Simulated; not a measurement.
Runs of the program on Cs2InAgCl6. It takes space group Fm-3m (No. 225, cubic). The conventional cell has a = 10.469 Å, b = 10.469 Å, c = 10.469 Å, α = 90.00°, β = 90.00°, γ = 90.00°. Around Cs (site symmetry -43m) lie 12 Cl at 3.70 Å. Around In (site symmetry m-3m) lie 6 Cl at 2.51 Å. Around Ag (site symmetry m-3m) lie 6 Cl at 2.72 Å. Around Cl (site symmetry 4mm) lie 1 In at 2.51 Å and 1 Ag at 2.72 Å.

```tsv
task	level	U	cell	k mesh	hubbard projectors	double counting	points for each segment of the path	gap on the mesh (eV)	pressure (GPa)	relaxed volume (Å³/atom)	largest force (eV/Å)
single point	PBEsol+U	Ag d U = 3 eV	as given	4 × 4 × 4	ortho-atomic (the default)	fll (the default)	-	1.47	-0.2	-	0.23
band structure	PBEsol	-	as given	5 × 5 × 5	-	-	10	1.04	-0.3	-	0.32
single point	PBEsol+U	Ag d U = 8 eV	as given	4 × 4 × 4	ortho-atomic (the default)	fll (the default)	-	1.85	0.0	-	0.14
band structure	LDA	-	as given	4 × 4 × 4	-	-	10	0.90	-2.2	-	0.31
single point	PBEsol+U	Ag d U = 2 eV	as given	4 × 4 × 4	ortho-atomic (the default)	fll (the default)	-	1.35	-0.2	-	0.26
single point	PBEsol+U	Ag d U = 4 eV	as given	4 × 4 × 4	ortho-atomic (the default)	fll (the default)	-	1.57	-0.1	-	(b)
relaxation of cell and atoms	PBEsol+D4	-	relaxed	4 × 4 × 4	-	-	-	0.77	0.0	27.41	-
single point	PBEsol+U	Ag d U = 5 eV	as given	4 × 4 × 4	ortho-atomic (the default)	fll (the default)	-	1.66	-0.1	-	0.19
single point	PBEsol	-	as given	4 × 4 × 4	-	-	-	1.04	-0.3	-	0.32
relaxation of cell and atoms	PBEsol+D3(BJ)	-	relaxed	4 × 4 × 4	-	-	-	0.75	0.0	(a)	-
relaxation of cell and atoms	PBEsol	-	relaxed	4 × 4 × 4	-	-	-	0.79	0.0	27.99	-
relaxation of cell and atoms	PBEsol	-	relaxed	5 × 5 × 5	-	-	-	0.79	0.0	27.99	-
```

Alike in all rows: potentials or basis built-in PAW; no spin polarisation; cutoff (eV) 420; smearing fermi-dirac 0.05 eV.

Q: Fill in the values left out.

A: (a) 26.94; (b) 0.21.

Caveats: spin-orbit coupling is left out, which moves the levels of the heavy elements; the PAW data sets come from PBE, with cores solved anew for the run's functional, which leaves a small shift of forces and pressure; the plane-wave basis is chosen anew once the cell has moved, so the energies of steps on either side of that aren't comparable (some runs); odd divisions of the mesh miss points on the zone boundary, where band edges often lie, so the gap on the mesh can be too wide (some runs).

A k mesh can miss the band edges, and the runs leave out spin-orbit coupling on Ag, Cs, In.

Not every run made on this cell is shown here.

Wall time of the runs with 10 atoms in the input: PBEsol single point, 3.1 s; PBEsol+U single point (5 runs), 4.3 to 5 s each; PBEsol band structure, 8.5 s; PBEsol cell relaxation (2 runs), 5.5 to 14 s each; PBEsol+D3(BJ) cell relaxation, 16 s; LDA band structure, 20 s; PBEsol+D4 cell relaxation, 31 s. They ran on 4 threads of various AMD EPYC and Arm Neoverse processors. Launch command: `dft run input.yaml --threads 4 --pin off --max-ram 11264MiB --backend cpu --events-out ev --progress --plain --runs-dir out`. The times give a sense of scale, and aren't a controlled comparison. The hosts were shared with other jobs. The program was a development build.
